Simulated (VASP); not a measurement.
# InAs (P6_3mc) in VASP: further runs

The runs below take InAs through relaxation of cell and atoms, with PBE+D4, PBE+rVV10.

Everything below comes from runs of VASP 6.6.1. Logs are shortened: lines on timing, memory, paths and dates and some standing lists are left out, and cuts for length are marked.

### 1 The crystal as given

Symmetry: P6_3mc, No. 186, hexagonal system. Conventional cell: a = 4.311 Å, b = 4.311 Å, c = 7.089 Å, α = 90.00°, β = 90.00°, γ = 120.00°. Around In (site symmetry 3m) lie 4 As at 2.64 to 2.65 Å. As (site symmetry 3m) has 4 In at 2.64 to 2.65 Å as nearest neighbours.

Measurements of this composition are mostly on another form, of space group No. 216.

### 2 Relaxation of cell and atoms, PBE+D4

Input file INCAR:

```
SYSTEM = InAs
PREC     = Accurate       ! precision mode
ENCUT    = 600            ! plane-wave cutoff, eV
EDIFF    = 1E-6           ! SCF threshold, eV
ISMEAR   = -1             ! smearing method
SIGMA    = 0.05           ! smearing width, eV
LREAL    = .FALSE.        ! projectors in reciprocal space
LASPH    = .TRUE.         ! aspherical terms in the spheres
NELM     = 80             ! most SCF steps
ALGO     = Normal         ! electronic algorithm
ISIF     = 3              ! what is computed and relaxed
LWAVE    = .FALSE.        ! write WAVECAR
LCHARG   = .FALSE.        ! write CHGCAR
GGA      = PE             ! functional
IVDW     = 13             ! dispersion correction
IBRION   = 2              ! ionic algorithm
NSW      = 60             ! ionic steps
EDIFFG   = -0.005         ! ionic threshold
```

Input file KPOINTS:

```
regular mesh
0
G
  7 7 4
  0 0 0
```

Input file POSCAR:

```
InAs
1.0
    4.3113997005      0.0000000000      0.0000000000
   -2.1556998503      3.7337816665      0.0000000000
    0.0000000000      0.0000000000      7.0887855800
In As
2 2
Direct
    0.3333333333      0.6666666667      0.0005881400
    0.6666666667      0.3333333333      0.5005881400
    0.3333333333      0.6666666667      0.3749118600
    0.6666666667      0.3333333333      0.8749118600
```

Potentials or basis: VASP PAW PBE potentials, release 64 (In_d, As).

Started as:

```console
cat potpaw_PBE.64/In_d/POTCAR potpaw_PBE.64/As/POTCAR > POTCAR
mpirun -np 1 vasp_std > vasp.out
```

OUTCAR:

```text
SYSTEM = InAs
   PREC = Accurate
   ENCUT = 600
   EDIFF = 1E-6
   ISMEAR = -1
   LREAL = .FALSE.
   LASPH = .TRUE.
   NELM = 80
   ISIF = 3
   GGA = PE
   IVDW = 13
   IBRION = 2
   NSW = 60
   EDIFFG = -0.005

 ion  position               nearest neighbor table
   1  0.333  0.667  0.001-   4 2.64   4 2.64   4 2.64   3 2.65
   2  0.667  0.333  0.501-   3 2.64   3 2.64   3 2.64   4 2.65
   3  0.333  0.667  0.375-   2 2.64   2 2.64   2 2.64   1 2.65
   4  0.667  0.333  0.875-   1 2.64   1 2.64   1 2.64   2 2.65

  LATTYP: Found a hexagonal cell.
 ALAT       =     4.3113997005
 C/A-ratio  =     1.6441958697

  Lattice vectors:

 A1 = (   4.3113997005,   0.0000000000,   0.0000000000)
 A2 = (  -2.1556998503,   3.7337816665,   0.0000000000)
 A3 = (   0.0000000000,   0.0000000000,   7.0887855800)

Analysis of symmetry for initial positions (statically):
=====================================================================
 Subroutine PRICEL returns:
 Original cell was already a primitive cell.

 Routine SETGRP: Setting up the symmetry group for a
 hexagonal supercell.

 Subroutine GETGRP returns: Found 12 space group operations
 (whereof  6 operations were pure point group operations)
 out of a pool of 24 trial point group operations.

The static configuration has the point symmetry C_3v.
 The point group associated with its full space group is C_6v.

Analysis of symmetry for dynamics (positions and initial velocities):
=====================================================================
 Subroutine PRICEL returns:
 Original cell was already a primitive cell.

 Routine SETGRP: Setting up the symmetry group for a
 hexagonal supercell.

 Subroutine GETGRP returns: Found 12 space group operations
 (whereof  6 operations were pure point group operations)
 out of a pool of 24 trial point group operations.

The dynamic configuration has the point symmetry C_3v.
 The point group associated with its full space group is C_6v.

 Subroutine INISYM returns: Found 12 space group operations
[... 162 lines left out ...]
  Total       0.03109     0.03109     0.00797    -0.00000     0.00000     0.00000
  in kB       0.43644     0.43644     0.11193    -0.00000     0.00000     0.00000
  external pressure =        0.33 kB  Pullay stress =        0.00 kB

 VOLUME and BASIS-vectors are now :
 -----------------------------------------------------------------------------
  energy-cutoff  :      600.00
  volume of cell :      114.11
      direct lattice vectors                 reciprocal lattice vectors
     4.311399700  0.000000000  0.000000000     0.231943236  0.133912490  0.000000000
    -2.155699850  3.733781667  0.000000000     0.000000000  0.267824980  0.000000000
     0.000000000  0.000000000  7.088785580     0.000000000  0.000000000  0.141067887

 POSITION                                       TOTAL-FORCE (eV/Angst)
 -----------------------------------------------------------------------------------
     -0.00000      2.48919      0.00417        -0.000000      0.000000      0.013792
      2.15570      1.24459      3.54856         0.000000      0.000000      0.013792
     -0.00000      2.48919      2.65767         0.000000     -0.000000     -0.013792
      2.15570      1.24459      6.20206        -0.000000      0.000000     -0.013792
 -----------------------------------------------------------------------------------
    total drift:                               -0.000000      0.000000      0.000490

  FREE ENERGIE OF THE ION-ELECTRON SYSTEM (eV)
  ---------------------------------------------------
  free  energy   TOTEN  =       -16.7094868612 eV

  energy  without entropy=      -16.7082802032  energy(sigma->0) =      -16.70888353

--------------------------------------- Ionic step        2  -------------------------------------------

 number of electron      35.9999994 magnetization

 Free energy of the ion-electron system (eV)
  ---------------------------------------------------
  ext. energy  EPLUGINS =         0.00000000
  ---------------------------------------------------
  free energy    TOTEN  =       -15.37273392 eV

  energy without entropy =      -15.37153046  energy(sigma->0) =      -15.37213219

 E-fermi :   4.2602     XC(G=0):  -8.9445

 val. band max:        4.2382714533   @ k =   0.0000   0.0000   0.0000
 cond. band min:       4.9066353396   @ k =   0.0000   0.0000   0.0000
 fundamental gap:      0.6683638862
 Fermi energy:         4.2601776219

 k-point     1 :       0.0000    0.0000    0.0000
  band No.  band energies     occupation
      1     -10.2544      2.00000
      2     -10.1467      2.00000
      3     -10.1421      2.00000
      4     -10.1421      2.00000
      5     -10.1243      2.00000
      6     -10.1243      2.00000
[... 589 lines left out ...]
     21       8.8122      0.00000
     22       8.8122      0.00000

------------------------ aborting loop because EDIFF is reached ----------------------------------------

  DFT-D4 for vdW energy calculation

  Edisp (eV):   -1.33677

  FORCE on cell =-STRESS in cart. coord.  units (eV):
  Direction    XX          YY          ZZ          XY          YZ          ZX
  --------------------------------------------------------------------------------------
  -------------------------------------------------------------------------------------
  Total      -0.01860    -0.01860     0.01815     0.00000     0.00000     0.00000
  in kB      -0.26094    -0.26094     0.25461     0.00000     0.00000     0.00000
  external pressure =       -0.09 kB  Pullay stress =        0.00 kB

 VOLUME and BASIS-vectors are now :
 -----------------------------------------------------------------------------
  energy-cutoff  :      600.00
  volume of cell :      114.21
      direct lattice vectors                 reciprocal lattice vectors
     4.313016095 -0.000000000  0.000000000     0.231856311  0.133862303  0.000000000
    -2.156508047  3.735181505  0.000000000     0.000000000  0.267724607  0.000000000
     0.000000000  0.000000000  7.089467192     0.000000000  0.000000000  0.141054324

 POSITION                                       TOTAL-FORCE (eV/Angst)
 -----------------------------------------------------------------------------------
     -0.00000      2.49012      0.00484        -0.000000      0.000000      0.001034
      2.15651      1.24506      3.54957         0.000000     -0.000000      0.001034
     -0.00000      2.49012      2.65726         0.000000      0.000000     -0.001034
      2.15651      1.24506      6.20199        -0.000000      0.000000     -0.001034
 -----------------------------------------------------------------------------------
    total drift:                               -0.000000      0.000000     -0.001859

  FREE ENERGIE OF THE ION-ELECTRON SYSTEM (eV)
  ---------------------------------------------------
  free  energy   TOTEN  =       -16.7095034539 eV

  energy  without entropy=      -16.7082999879  energy(sigma->0) =      -16.70890172

 reached required accuracy - stopping structural energy minimisation
```

CONTCAR:

```text
InAs
   1.00000000000000
     4.3130160948248948   -0.0000000000000216    0.0000000000000000
    -2.1565080474624847    3.7351815050479011    0.0000000000000000
     0.0000000000000000    0.0000000000000000    7.0894671919781862
  In              As
     2     2
Direct
     0.3333333332999970    0.6666666667000030    0.0006819981094299
     0.6666666667000030    0.3333333332999970    0.5006819981094299
     0.3333333332999970    0.6666666667000030    0.3748180018905654
     0.6666666667000030    0.3333333332999970    0.8748180018905654

  0.00000000E+00  0.00000000E+00  0.00000000E+00
  0.00000000E+00  0.00000000E+00  0.00000000E+00
  0.00000000E+00  0.00000000E+00  0.00000000E+00
  0.00000000E+00  0.00000000E+00  0.00000000E+00
```

It took 87 s on 1 thread of Intel Xeon Platinum 8488C (Sapphire Rapids), shared host; peak memory 0.3 GiB.

Results:

- Free energy: -16.7095 eV
- Relaxed volume: 28.55 Å³/atom
- Relaxed cell: a = 4.313 Å, b = 4.313 Å, c = 7.089 Å, α = 90.00°, β = 90.00°, γ = 120.00°
- Space group after relaxing (to 0.05 Å): P6_3mc (No. 186)
- Energy gained by relaxing: 0.0 meV/atom
- Ionic steps: 2
- Pressure after relaxing: 0.0 GPa
- Band gap on the k mesh: none (metal or under the smearing width)
- Dispersion energy per atom: -0.334 eV

Final structure:
```yaml
crystal:
  lattice:
    - [4.31302, 0.00000, 0.00000]
    - [-2.15651, 3.73518, 0.00000]
    - [0.00000, 0.00000, 7.08947]
  atoms:
    - { symbol: In, position: [0.33333, 0.66667, 0.00068] }
    - { symbol: In, position: [0.66667, 0.33333, 0.50068] }
    - { symbol: As, position: [0.33333, 0.66667, 0.37482] }
    - { symbol: As, position: [0.66667, 0.33333, 0.87482] }
```

Caveat: pairwise dispersion overbinds metals, which lowers pressure and volume; this crystal is a semiconductor, whose small gap the functional closes, so the metal is an error of the method.

### 3 Relaxation of cell and atoms, PBE+rVV10

Input file INCAR:

```
SYSTEM = InAs
  PREC = Accurate
  ENCUT = 600
  EDIFF = 1E-6
  ISMEAR = -1
  SIGMA = 0.05
  LREAL = .False.
  LASPH = .True.
  NELM = 100
  ALGO = Fast
  ISIF = 3
  LWAVE = .False.
  LCHARG = .False.
  GGA = PE
  LUSE_VDW = .True.
  IVDW_NL = 2
  BPARAM = 10.0
  CPARAM = 0.0093
  IBRION = 2
  NSW = 60
  EDIFFG = -0.01
```

Input file KPOINTS:

```
Automatic mesh
0
Gamma
  7 7 4
  0 0 0
```

POSCAR is that of step 2.

Potentials or basis: VASP PAW PBE potentials, release 64 (In_d, As).

Started as:

```console
cat potpaw_PBE.64/In_d/POTCAR potpaw_PBE.64/As/POTCAR > POTCAR
mpirun -np 1 vasp_std > vasp.out
```

It took 9.6 min on 1 thread of Intel Xeon Platinum 8488C (Sapphire Rapids), shared host; peak memory 0.58 GiB.

It converged, with:

- Free energy: -14.0303 eV
- Relaxed volume: 29.17 Å³/atom
- Relaxed cell: a = 4.344 Å, b = 4.344 Å, c = 7.140 Å, α = 90.00°, β = 90.00°, γ = 120.00°
- Space group after relaxing (to 0.05 Å): P6_3mc (No. 186)
- Energy gained by relaxing: 2.4 meV/atom
- Ionic steps: 3
- Pressure after relaxing: 0.0 GPa
- Band gap on the k mesh: none (metal or under the smearing width)

The path:
```csv
step,energy change (eV),largest force (eV/Å),pressure (GPa),volume (Å³)
1,0.0000,0.0117,1.22,114.11
2,-0.0079,0.0065,-0.46,117.75
3,-0.0094,0.0010,-0.04,116.66
```

Final structure:
```
CELL_PARAMETERS angstrom
4.34369 0.00000 0.00000
-2.17185 3.76175 0.00000
0.00000 0.00000 7.13979
ATOMIC_POSITIONS crystal
In 0.33333 0.66667 0.00064
In 0.66667 0.33333 0.50064
As 0.33333 0.66667 0.37486
As 0.66667 0.33333 0.87486
```

Levels at points of the mesh, in eV from the Fermi level:
```tsv
k point	band 15	band 16	band 17	band 18	band 19	band 20	band 21	band 22
(0.00, 0.00, 0.00)	-1.00	-0.51	-0.12	-0.02	-0.02	0.57	3.68	3.68
(0.00, 0.00, 0.50)	-0.57	-0.57	-0.57	-0.57	1.10	1.10	4.31	4.31
```

Caveat: pairwise dispersion overbinds metals, which lowers pressure and volume; this crystal is a semiconductor, whose small gap the functional closes, so the metal is an error of the method.
